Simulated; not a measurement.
## MgSe: one input, then a changed one

The cell is the one relaxed in the Materials Project (mp-1018040), not relaxed further here; entries there can be hypothetical.

First run: DFT, PBE, all-electron PAW with datasets made for the crystal, scalar-relativistic.

Command: `dft run input.yaml --threads 1 --pin off --max-ram 4096MiB --backend cpu --events-out ev --progress --plain --runs-dir out` The run took 24 s on 1 thread of Arm Neoverse V1 (shared host).

```yaml
crystal:
  lattice:
    - [4.2214672133, 0.0, 0.0]
    - [-2.1107336067, 3.655897848, 0.0]
    - [0.0, 0.0, 6.81671783]
  atoms:
    - { symbol: Mg, position: [0.6666666667, 0.3333333333, 0.49831224] }
    - { symbol: Mg, position: [0.3333333333, 0.6666666667, 0.99831224] }
    - { symbol: Se, position: [0.6666666667, 0.3333333333, 0.87668776] }
    - { symbol: Se, position: [0.3333333333, 0.6666666667, 0.37668776] }
kpoints:
  mp_grid: { grid: [7, 7, 4] }
  band_path:
    path:
      - [0.0, 0.0, 0.0]
      - [0.5, 0.0, 0.0]
      - [0.3333333333, 0.3333333333, 0.0]
      - [0.0, 0.0, 0.0]
      - [0.0, 0.0, 0.5]
      - [0.5, 0.0, 0.5]
      - [0.3333333333, 0.3333333333, 0.5]
      - [0.0, 0.0, 0.5]
      - [0.5, 0.0, 0.5]
    npoints: 8
scf:
  occupations: { method: fermi_dirac, width: 0.01 }
hamiltonian:
  xc: pbe
  pseudopotentials: { kind: all_electron, datasets: crystal }
output:
  forces: true
  stress: true
  eigenvalues: true
  efg: { contact_densities: true }
```

Result: converged; pressure 1.13 GPa; largest force 0.011 eV/Å; gap on the k mesh 2.66 eV (the mesh can miss the band edges); 8 SCF iterations.

The input is then changed:

```diff
@@ -10,5 +10,5 @@
     - { symbol: Se, position: [0.3333333333, 0.6666666667, 0.37668776] }
 kpoints:
-  mp_grid: { grid: [7, 7, 4] }
+  mp_grid: { grid: [7, 7, 4], shift: [0.5, 0.5, 0.5] }
   band_path:
     path:
```

**Question.** What does the second run give?

**Answer.** It converged; energy at zero smearing -0.1 meV/atom from the first run; pressure 1.13 GPa; largest force 0.011 eV/Å; gap on the k mesh 3.23 eV (the mesh can miss the band edges); 8 SCF iterations.
